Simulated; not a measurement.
**MnPt3: the effect of functional**

Crystal: MnPt3.

```
CELL_PARAMETERS angstrom
3.82039 0.00000 0.00000
0.00000 3.82039 0.00000
0.00000 0.00000 3.82039
ATOMIC_POSITIONS crystal
Pt 0.50000 0.50000 0.00000
Pt 0.50000 0.00000 0.50000
Pt 0.00000 0.50000 0.50000
Mn 0.00000 0.00000 0.00000
```

The cell isn't the ideal one: volume scaled by 0.94.

Alike in all runs:

* Program: an electronic-structure code
* Task: single point
* Potentials or basis: built-in PAW
* k mesh: 7 × 7 × 7
* Occupations: fermi-dirac, width 0.05 eV
* Spin: collinear spin, ferromagnetic start
* Starting moments: [0.0, 0.0, 0.0, 4.0] μB

| functional | cutoff | pressure (GPa) | moment (μB) |
| --- | --- | --- | --- |
| LDA | 420 eV (not typed: the program's choice for these potentials) | 5.0 | 4.10 |
| PBEsol | 420 eV (not typed: the program's choice for these potentials) | 11.7 | 4.17 |
| r2SCAN | 500 eV (not typed: the program's choice for these potentials) | ? | ? |

Q: What does the run with functional r2SCAN give?

A: Pressure 18.7 GPa; moment 4.38 μB.

Caveats: the PAW data sets come from PBE, with cores solved anew for the run's functional, which leaves a small shift of forces and pressure; the magnetic or orbital state may not be the lowest (some runs).

Wall-clock times with 4 atoms in the input: LDA single point, 6.7 s; PBEsol single point, 7.5 s; r2SCAN single point, 19 s. They ran on one thread of Intel Xeon at 2.3 GHz. Each time covers all that its run computed. The hosts were shared, and the program was a development build.
